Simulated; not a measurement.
# AlAs: from supercell energies to defect levels (H interstitial)

Method: DFT PBE, scalar-relativistic, plane waves, PAW. Run with 420 eV cutoff, 2×2×2 k-mesh, shifted by half a step, Gaussian smearing of 0.01 eV, collinear spin in charge 0 alone.

Host crystal, relaxed:

```
Al As
1.0
     0.00000    2.86396    2.86396
     2.86396    0.00000    2.86396
     2.86396    2.86396    0.00000
Al As
1 1
Cartesian
  0.0000 0.0000 0.0000
  4.2959 4.2959 4.2959
```

The H interstitial was set at (0.250, 0.250, 0.250) of the host cell, in a supercell of 32 sites (752 Å³), relaxed at fixed cell in each charge q. The host's Kohn–Sham gap is 1.50 eV and its static dielectric constant 11.6 (mean). For each charge: the supercell's free energy over the neutral one with q electrons exchanged at the valence band top, F(q) − F(0) + qE_v; the image-charge term; and the term that aligns the potential far from the defect with the host's.

```csv
q,F(q) − F(0) + qE_v (eV),image charge (eV),alignment (eV)
+1,0.411,0.198,-0.085
0,0.000,0.000,0.000
-1,-0.006,0.198,-0.072
```

**Question.** Add the terms and find the levels between neighbouring charges, ε(q/q′) = [A(q′) − A(q)]/(q − q′), with and without the two corrections.

**Answer.** A(q): 0.524 eV for +1, 0.000 eV for 0, 0.120 eV for -1.
```json
{"level": "(+1/0)", "corrected (eV over E_v)": "-0.52", "uncorrected (eV)": "-0.41"}
{"level": "(0/-1)", "corrected (eV over E_v)": "0.12", "uncorrected (eV)": "-0.01"}
```

As a check, a point charge in a simple cubic cell of this volume has q²αe²/(2εL) = 0.194 q² eV (e² = 14.40 eV Å, α = 2.837, L = 9.09 Å); the shape of the real cell can change it somewhat. The term grows as q², so it pushes donor levels down and acceptor levels up. The program doubts the alignment for q = -1, so levels beside it are uncertain by about that term.

**Question.** Which of these charges is lowest with the Fermi level at the valence band top, at mid-gap and at the conduction band bottom?

**Answer.** The line A(q) + qE_F that lies lowest gives the charge: 0 at E_F = 0.00 eV, -1 at E_F = 0.75 eV, -1 at E_F = 1.50 eV. (+1/0) falls outside this Kohn–Sham gap, so the change of charge isn't reached within it; the real gap is usually wider and may hold a localised level, while a level that comes from a carrier in the host's bands only marks the band edge and moves with it. In charge +1 the cell has partly filled levels, from a carrier spread over the host's bands, a defect level that the small cell broadens into a band, or a degenerate defect level that the symmetric start can't split, so the levels beside it are doubtful. In charge +1 the extra carrier may sit in the host's bands, sampled away from their edge; a term of -0.52 eV would put the level beside it at that edge (it also undoes corrections that don't apply to a spread carrier) and isn't included above. Charges beyond those computed could lie lower near the band edges.

**Question.** The neutral defect forms at 1.92 eV with atoms taken from and returned to the elements. What are the formation energies at those three Fermi levels, and what share of sites would hold the defect at 1200 K with E_F at mid-gap, if the host still stood at that temperature?

**Answer.** E_f = E_f(0) + A(q) + qE_F = 1.92, 1.29, 0.53 eV. In the dilute limit the share is exp(−E_f/k_BT) = exp(−1.286/0.1034) = 4.0×10⁻⁶, leaving out degeneracy and vibrational entropy. This is the H-rich limit; a poorer supply of H, or a competing compound of it, raises E_f. The small cell and the narrow Kohn–Sham gap leave errors of tenths of an eV or more, which change the share by orders of magnitude.

Time and hardware: 7 of the runs behind this needed 1.9 to 47 s of wall time each (median 14 s), on 1 to 4 threads of Arm Neoverse V1 or Intel Xeon Platinum 8488C (Sapphire Rapids), where recorded. Of these: PBE single point (32 atoms), 13 s on 4 threads; PBE relaxation (3 runs, 33 atoms), 14 to 47 s each on 4 threads. Launch command of the longest: `dft run input.yaml --threads 4 --pin off --max-ram 6144MiB --backend cpu --events-out ev --progress --plain --runs-dir out`. The times give a sense of scale, and aren't a controlled comparison. Some machines were shared, so the times are rough. The program was a development build.
